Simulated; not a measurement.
The system is YNi2P2.

```xyz
5
Lattice="-1.9295 1.9295 4.6660 1.9295 -1.9295 4.6660 1.9295 1.9295 -4.6660" Properties=species:S:1:pos:R:3 pbc="T T T"
Y     0.0000    0.0000    0.0000
Ni    1.9295    0.0000    2.3330
Ni    0.0000    1.9295    2.3330
P     0.0000    0.0000    5.8325
P     0.0000    0.0000    3.4995
```

Base run:

- Program: an electronic-structure code
- Functional: PBE
- Potentials or basis: built-in PAW
- Cutoff: 420 eV (not typed: the program's choice for these potentials)
- k mesh: 7 × 7 × 7
- Occupations: fermi-dirac, width 0.05 eV
- Spin: collinear spin, ferromagnetic start
- Starting moments: [0.0, 1.0, 1.0, 0.0, 0.0] μB
- Hubbard terms: Ni d U = 8 eV, Y d U = 8 eV

Its results: band gap on the k mesh none (metal or under the smearing width); pressure 14.9 GPa; net moment 0.00 μB per cell; largest force 0.738 eV/Å.

The run is repeated on the same cell with these changes: hubbard terms from Ni d U = 8 eV, Y d U = 8 eV to none; hubbard projectors from ortho-atomic (the default) to none. What comes out?

Band gap on the k mesh none (metal or under the smearing width); pressure 3.3 GPa; net moment 0.00 μB per cell; largest force 0.305 eV/Å.

Caveats: the cell's inner coordinates are idealised or old, which leaves forces on the atoms; the starting moments weren't kept; the magnetic or orbital state may not be the lowest (some runs); the U is typed as a test and isn't derived for this compound (some runs).

Wall time of the runs with 5 atoms in the input: PBE single point, 4.9 s; PBE+U single point, 22 s. They ran on 2 threads of Intel Xeon 6975P-C (Granite Rapids). Launch command: `dft run input.yaml --threads 2 --pin off --max-ram 5632MiB --backend cpu --events-out ev --progress --plain --runs-dir out`. Each time covers all that its run computed. The hosts were shared, so the times are rough. The program was a development build.
